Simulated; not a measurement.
All numbers below come from DFT PBE, scalar-relativistic, plane waves, PAW. Settings: cutoff 420 eV, Γ-centred meshes spaced at most about 0.3 Å⁻¹, and about 0.25 Å⁻¹ or finer for metals (2π included), Gaussian smearing. No spin polarisation.

Each guess is relaxed in cell and atoms at zero pressure, on a coarse mesh first where it starts far from rest and then on a converged one. The steps can't lower the symmetry of the start, but it can rise. Energies are static (0 K, no zero-point motion).

This guess for TiB isn't its lowest structure:

Space group P4/mmm (No. 123). a = 2.561 Å, b = 2.561 Å, c = 3.664 Å, α = 90.00°, β = 90.00°, γ = 90.00°
```json
{"atom": "Ti", "site": "1a", "symmetry": "4/mmm", "x": "0.0000", "y": "0.0000", "z": "0.0000"}
{"atom": "B", "site": "1d", "symmetry": "4/mmm", "x": "0.5000", "y": "0.5000", "z": "0.5000"}
```

Question: Where does the relaxation end?

Answer: P4/mmm at 12.0 Å³/atom → P4/mmm (CuAu (L1_0) type) at 10.6 Å³/atom. Conventional cell: a = 2.573 Å, c = 3.215 Å. Ti is surrounded by 8 B at 2.43 Å and 4 Ti at 2.57 Å; B has 8 Ti at 2.43 Å and 4 B at 2.57 Å.

```
Ti B
1.0
     2.57275    0.00000    0.00000
     0.00000    2.57275    0.00000
     0.00000    0.00000    3.21463
Ti B
1 1
Direct
  0.00000 0.00000 0.00000
  0.50000 0.50000 0.50000
```

Question: How far does this end lie above the lowest form of TiB relaxed in the same way, and what is that form?

Answer: It lies 0.70 eV/atom above the lowest of the 3 forms computed, a structure that the Crystallography Open Database (COD) lists, of the FeB type. Space group Pnma (No. 62), orthorhombic, a = 6.114 Å, b = 3.052 Å, c = 4.568 Å. Ti has 6 B at 2.35–2.38 Å, 1 B at 2.56 Å and 8 Ti at 2.88–3.05 Å; B is surrounded by 2 B at 1.81 Å, 6 Ti at 2.35–2.38 Å and 1 Ti at 2.56 Å. That form has 10.7 Å³/atom and no gap on its mesh, nor has the guess's end. Counting B atoms around Ti (those within 1.25 times the shortest such distance or 1.15 times the sum of covalent radii), the guess's end has Ti 8 and the lowest form has Ti 7. The lowest form holds B–B chains (shortest 1.81 Å); in the guess's end the shortest B–B distance is 2.57 Å.

Some types were kept out of the candidates beforehand, so the set may lack a known form.
